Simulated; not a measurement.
MnNi3:

```
CELL_PARAMETERS angstrom
3.59300 0.00000 0.00000
0.00000 3.59300 0.00000
0.00000 0.00000 3.59300
ATOMIC_POSITIONS crystal
Ni 0.50000 0.50000 0.00000
Ni 0.50000 0.00000 0.50000
Ni 0.00000 0.50000 0.50000
Mn 0.00000 0.00000 0.00000
```

Alike in all runs: program unnamed; functional PBE; potentials or basis built-in PAW; cutoff 420 eV (not typed: the program's choice for these potentials); k mesh 6 × 6 × 6; occupations fermi-dirac, width 0.05 eV.

Task: Only the start or the spin constraint differs. Which run ends lowest in energy?
A. collinear spin, ferromagnetic start of up to 1.03 μB; fixed moment 1.8
B. collinear spin, ferromagnetic start of up to 2 μB; fixed moment 3.5
C. collinear spin, ferromagnetic start of up to 2.97 μB; fixed moment 5.2
D. collinear spin, ferromagnetic start of up to 5.03 μB; fixed moment 8.8
E. collinear spin, ferromagnetic start of up to 4 μB; fixed moment 7
F. collinear spin, program default start; fixed moment 0

Result: C.

| start | free energy over the lowest (meV/atom) | net moment (μB) | site or absolute moments (μB) | gap |
| --- | --- | --- | --- | --- |
| collinear spin, ferromagnetic start of up to 8 μB; fixed moment 14 | 4844.7 | 14.00 | Ni +2.42; Mn +4.71 | - |
| collinear spin, ferromagnetic start of up to 2 μB; fixed moment 3.5 | 23.3 | 3.50 | Ni +0.14; Mn +3.07 | - |
| collinear spin, ferromagnetic start of up to 4 μB; fixed moment 7 | 166.7 | 7.00 | Ni +1.07; Mn +3.59 | - |
| collinear spin, ferromagnetic start of up to 2.97 μB; fixed moment 5.2 | 0.0 | 5.20 | Ni +0.65; Mn +3.29 | - |
| collinear spin, ferromagnetic start of up to 1.03 μB; fixed moment 1.8 | 149.4 | 1.80 | Ni -0.17; Mn +2.26 | - |
| collinear spin, ferromagnetic start of up to 5.03 μB; fixed moment 8.8 | 701.1 | 8.80 | Ni +1.41; Mn +3.96 | - |
| collinear spin, ferromagnetic start of up to 6 μB; fixed moment 10.5 | 1608.0 | 10.50 | Ni +1.72; Mn +4.23 | - |
| collinear spin, program default start; fixed moment 0 | 278.7 | 0.00 | - | - |

All polarised runs hold their moment fixed, so the table maps the energy against it. A still lower state may exist.

Caveats: the total moment is fixed, so each spin has its own Fermi level.

Timing: 8 timed runs behind this (PBE single point; inputs of 4 atoms) took 3.1 to 5.7 s of wall time each (median 3.9 s), on 2 threads of Arm Neoverse V1. Launch command: `dft run input.yaml --threads 2 --pin off --max-ram 5632MiB --backend cpu --events-out ev --progress --plain --runs-dir out`. The hosts were shared, so the times are rough. The program was a development build.
